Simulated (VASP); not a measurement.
# ZrO2: relaxation of cell and atoms with BLYP+D3

Crystal: ZrO2.

```xyz
6
Lattice="3.5961 0.0000 0.0000 0.0000 3.5961 0.0000 0.0000 0.0000 5.1770" Properties=species:S:1:pos:R:3 pbc="T T T"
Zr    1.7980    1.7980    2.5885
Zr    0.0000    0.0000    0.0000
O     1.7980    0.0000    4.1261
O     1.7980    0.0000    1.5376
O     0.0000    1.7980    3.6394
O     0.0000    1.7980    1.0509
```

| Property | Result |
| --- | --- |
| Program | VASP 6.6.1 |
| Task | relaxation of cell and atoms |
| Functional | BLYP |
| Dispersion | D3 |
| Potentials or basis | VASP PAW PBE potentials, release 64 (Zr_sv, O) |
| Cutoff | 600 eV |
| k mesh | 7 × 7 × 5 |
| Occupations | fermi-dirac, width 0.05 eV |
| Spin | no spin polarisation |
| Further INCAR settings | ALGO = Normal; EDIFF = 1e-06; IBRION = 2; EDIFFG = -0.005; NSW = 60; ISIF = 3 |

```yaml
Relaxed_volume: 11.61 Å³/atom
Relaxed_cell: a = 3.628 Å, b = 3.628 Å, c = 5.295 Å, α = 90.00°, β = 90.00°, γ = 90.00°
Space_group_after_relaxing_to_0.05_Å: P4_2/nmc (No. 137)
Energy_gained_by_relaxing: 9.4 meV/atom
Ionic_steps: 13
Pressure_after_relaxing: 0.0 GPa
Band_gap_on_the_k_mesh: 4.06 eV, indirect (least direct gap 4.13 eV)
Dispersion_energy_per_atom: -0.342 eV
```

Forces in eV/Å, atoms in the order of the input:
```
Zr   0.000  0.000  0.000
Zr   0.000  0.000  0.000
O    0.000  0.000  0.003
O    0.000  0.000  0.003
O    0.000  0.000 -0.003
O    0.000  0.000 -0.003
```

The path:
| step | energy change (eV) | largest force (eV/Å) | pressure (GPa) | volume (Å³) |
| --- | --- | --- | --- | --- |
| 1 | 0.0000 | 0.0011 | 6.68 | 66.95 |
| 2 | 0.0277 | 0.3054 | -7.84 | 71.56 |
| 3 | -0.0395 | 0.1375 | -0.09 | 68.90 |
| 4 | -0.0395 | 0.1348 | -0.01 | 68.86 |
| 5 | -0.0434 | 0.1300 | 0.06 | 68.95 |
| 6 | -0.0487 | 0.1115 | 0.23 | 69.16 |
| 7 | -0.0515 | 0.0913 | 0.08 | 69.29 |
| 8 | -0.0553 | 0.0419 | -0.20 | 69.57 |
| 9 | -0.0557 | 0.0174 | -0.34 | 69.70 |
| 10 | -0.0560 | 0.0089 | 0.24 | 69.59 |
| 11 | -0.0561 | 0.0041 | 0.14 | 69.61 |
| 12 | -0.0562 | 0.0004 | 0.06 | 69.66 |
| 13 | -0.0562 | 0.0028 | 0.01 | 69.69 |

Final structure:
```yaml
crystal:
  lattice:
    - [3.62775, 0.00000, 0.00000]
    - [0.00000, 3.62775, 0.00000]
    - [0.00000, 0.00000, 5.29532]
  atoms:
    - { symbol: Zr, position: [0.50000, 0.50000, 0.50000] }
    - { symbol: Zr, position: [0.00000, 0.00000, 0.00000] }
    - { symbol: O, position: [0.50000, 0.00000, 0.80662] }
    - { symbol: O, position: [0.50000, 0.00000, 0.30662] }
    - { symbol: O, position: [0.00000, 0.50000, 0.69338] }
    - { symbol: O, position: [0.00000, 0.50000, 0.19338] }
```

Levels at points of the mesh, in eV from the valence-band top:
| k point | band 20 | band 21 | band 22 | band 23 | band 24 | band 25 | band 26 | band 27 | band 28 |
| --- | --- | --- | --- | --- | --- | --- | --- | --- | --- |
| (0.00, 0.00, 0.00) | -1.30 | -0.81 | -0.15 | -0.07 | -0.07 | 4.06 | 4.59 | 5.14 | 5.39 |

Wall time 7.8 min on 1 thread of Intel(R) Xeon(R) 6975P-C (Granite Rapids), on a shared host, peak memory 0.22 GiB.

Caveat: the PAW data sets were made with another functional, which shifts forces and pressure a little; an odd mesh through Γ misses points on the zone boundary, where band edges often lie. Zero-point motion and thermal expansion aren't in these numbers.
